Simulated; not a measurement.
# CsBr: the effect of functional

CsBr:

```
Cs Br
1.0
     4.29659    0.00000    0.00000
     0.00000    4.29659    0.00000
     0.00000    0.00000    4.29659
Cs Br
1 1
Direct
  0.00000 0.00000 0.00000
  0.50000 0.50000 0.50000
```

The cell comes from a database or a generator and needn't be the stable form of this composition.

The cell isn't the ideal one: volume scaled by 0.98.

Alike in all runs:

```yaml
Program: an electronic-structure code
Task: single point
Potentials_or_basis: all-electron LAPW, scalar-relativistic
Cutoff: 101 eV (chosen from the basis error)
Basis_error_allowed: 0.001 eV/atom
k_mesh: 6 × 6 × 6
Occupations: fermi-dirac, width 0.05 eV
Spin: no spin polarisation
```

```csv
functional,gap on the mesh (eV),pressure (GPa)
LDA,?,?
PBEsol,4.31,-0.5
r2SCAN,5.27,0.3
```

What does the run with functional LDA give?

gap on the mesh 4.11 eV; pressure -1.8 GPa.

Caveats: spin-orbit coupling is left out, which moves the levels of the heavy elements.

A k mesh can miss the band edges.

Runs at the PBE level aren't shown here.

Wall-clock times with 2 atoms in the input: PBEsol single point, 4.2 s; LDA single point, 4.5 s; r2SCAN single point, 8.2 s. They ran on one thread of Intel Xeon at 2.7 GHz. The times give a sense of scale, and aren't a controlled comparison. The hosts were shared with other jobs. The program was a development build.
